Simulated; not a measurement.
**What is wrong with this input? (Ti6O)**

The input below was meant for crystalline Ti6O, with PBE, plane waves and PAW.

```yaml
crystal:
  lattice:
    - [5.1299998608, 0.0, 0.0]
    - [-2.5649999304, 4.4427102009, 0.0]
    - [0.0, 0.0, 4.74]
  atoms:
    - { symbol: Ti, position: [0.333, 0.0, 0.25] }
    - { symbol: Ti, position: [0.0, 0.333, 0.25] }
    - { symbol: Ti, position: [0.667, 0.667, 0.25] }
    - { symbol: Ti, position: [0.0, 0.667, 0.75] }
    - { symbol: Ti, position: [0.667, 0.0, 0.75] }
    - { symbol: Ti, position: [0.333, 0.333, 0.75] }
    - { symbol: O, position: [0.0, 0.0, 0.0] }
basis:
  ecutwfc: 420
kpoints:
  mp_grid: { grid: [12, 12, 8] }
hamiltonian:
  xc: pbe
scf:
  occupations: { method: gaussian, width: 0.1 }
  max_iter: 2
  convergence: { accept_max_iter: true }
  initial_density: { chi_scale: 0, normalization: atom }
output:
  forces: true
  stress: true
  eigenvalues: true
```

Command:

```bash
dft run input.yaml --threads 2 --pin off --max-ram 5120MiB --backend cpu --events-out ev --progress --plain --runs-dir out
```

From the log (HF is the Harris–Foulkes energy, dr2 the density residual in eV):

```text
Warning: output.stress: scf.convergence.accept_max_iter lets an SCF close with its threshold on dr2 unmet. What such a close leaves in the stress no threshold then bounds, and a free energy that looks settled does not show it. To mend it, remove scf.convergence.accept_max_iter
Pseudopotential: Ti, paw, valence charge 12, recommended cutoff 420 eV (normal)
Pseudopotential: O, paw, valence charge 6, recommended cutoff 420 eV (normal)
Crystal: 7 atoms, lattice volume = 108.030 Å³
Basis set: ecut = 420 eV, 2097 PW (Γ), exchange–correlation on 72×72×64 points (8 copies of the dense FFT grid, shifted against one another)
Bands: 47, of which v1, the nominal top of the filled ones, is band 39 counted from 1 (38 counted from 0)
Symmetry: 12 space group operations
Space group: P-31m (ITA 162), of the structure as read, at distance tolerance 4.8e-5 Å
k-points: 131 of 1152
Initial density: superposition of atomic densities
SCF iter   1: HF=-15570.780022 eV  Δρ=8.35e-2  dr2=8.11e0
SCF iter   2: F=-15568.249289 eV  HF=-15568.767855 eV  Δρ=2.75e-2  dr2=8.45e-1
stopped at the declared iteration budget: scf.max_iter = 2 spent with dr2 = 8.4e-1 eV against the standard gate 1.0e-7 eV (scf.convergence.accept_max_iter; the run is reported unconverged — every observable carries the unconverged density's error)
SCF 1 stopped at its iteration budget after 2 iterations (unconverged): F = -15568.249289 eV  dr2 = 8.45e-1
SCF stopped at the declared iteration budget after 2 iterations (unconverged)
Free energy (F): -15568.249289 eV
E sigma→0 (E₀):  -15568.238466 eV
Entropy (-TS):   -0.021646 eV (-3.092 meV/atom)
Fermi energy:    13.782293 eV
--- Forces (eV/Å), atoms counted from 1 ---
  atom   1  Ti    -0.13625373    -0.00000000     0.57382701
  atom   2  Ti     0.06812687    -0.11799920     0.57382701
  atom   3  Ti     0.06812687     0.11799920     0.57382701
  atom   4  Ti    -0.06812687     0.11799920    -0.57382701
  atom   5  Ti     0.13625373     0.00000000    -0.57382701
  atom   6  Ti    -0.06812687    -0.11799920    -0.57382701
  atom   7  O      0.00000000     0.00000000    -0.00000000
--- Stress (GPa, compression-positive) ---
        0.680753      -0.000000      -0.000000
        0.000000       0.680753      -0.000000
       -0.000000      -0.000000       0.450440
  P = ⅓ Tr σ = 0.6040 GPa (6.040 kbar)
```

Problem. What is wrong, and how is it cured?

Solution. The fault is an unconverged density accepted at the iteration limit. The numbers come from a density that isn't self-consistent. The cure is a higher limit and no acceptance.

The change to the input (which also takes the starting density of the reference run):

```diff
 scf:
-  max_iter: 2
-  convergence: { accept_max_iter: true }
-  initial_density: { chi_scale: 0, normalization: atom }
```

With the mended input the run converges and gives a pressure of -0.23 GPa, a largest force of 0.486 eV/Å.

Time of the mended run: 50 s on 2 threads of Intel(R) Xeon(R) Processor @ 2.50GHz (Skylake/Cascade Lake), on a shared host, peak memory 0.73 GiB.